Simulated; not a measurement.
A run of the program:

Contents of input.yaml:

```yaml
crystal:
  lattice:
    - [3.7204640793, 0.0, 0.0]
    - [-1.8602320396, 3.2220164065, 0.0]
    - [0.0, 0.0, 7.1482664684]
  atoms:
    - { symbol: Te, position: [0.3333333333, 0.6666666667, 0.25436777] }
    - { symbol: Te, position: [0.6666666667, 0.3333333333, 0.74563223] }
    - { symbol: Nb, position: [0.0, 0.0, 0.0] }
hamiltonian:
  xc: pbesol
  pseudopotentials: { kind: paw_fr }
magnetization:
  noncollinear: true
  spin_orbit: true
kpoints:
  mp_grid: { grid: [8, 8, 4] }
  band_path:
    path:
      - [[0.0, 0.0, 0.0], [0.5, 0.0, 0.0], [0.3333333333, 0.3333333333, 0.0], [0.0, 0.0, 0.0], [0.0, 0.0, 0.5], [0.5, 0.0, 0.5], [0.3333333333, 0.3333333333, 0.5], [0.0, 0.0, 0.5]]
      - [[0.5, 0.0, 0.5], [0.5, 0.0, 0.0]]
      - [[0.3333333333, 0.3333333333, 0.0], [0.3333333333, 0.3333333333, 0.5]]
    npoints: 14
scf:
  occupations: { method: fermi_dirac, width: 0.05 }
  n_extra_bands: 7
output:
  forces: true
  stress: true
  eigenvalues: true
  fatbands: false
```

Potentials or basis: built-in PAW.

Launch:

```bash
$ dft run input.yaml --threads 2 --pin off --max-ram 5632MiB --backend cpu --events-out ev --progress --plain --runs-dir out
```

Hardware: 2 threads of AMD EPYC 7R13 Processor (Zen 3), with other jobs on the host.

Problem. Estimate the wall time of this run.

Solution. Wall time 40 s on 2 threads of AMD EPYC 7R13 Processor (Zen 3), on a shared host, peak memory 0.87 GiB. Counts: scf iterations 10, plane waves 1703, k points 35, bands 52.
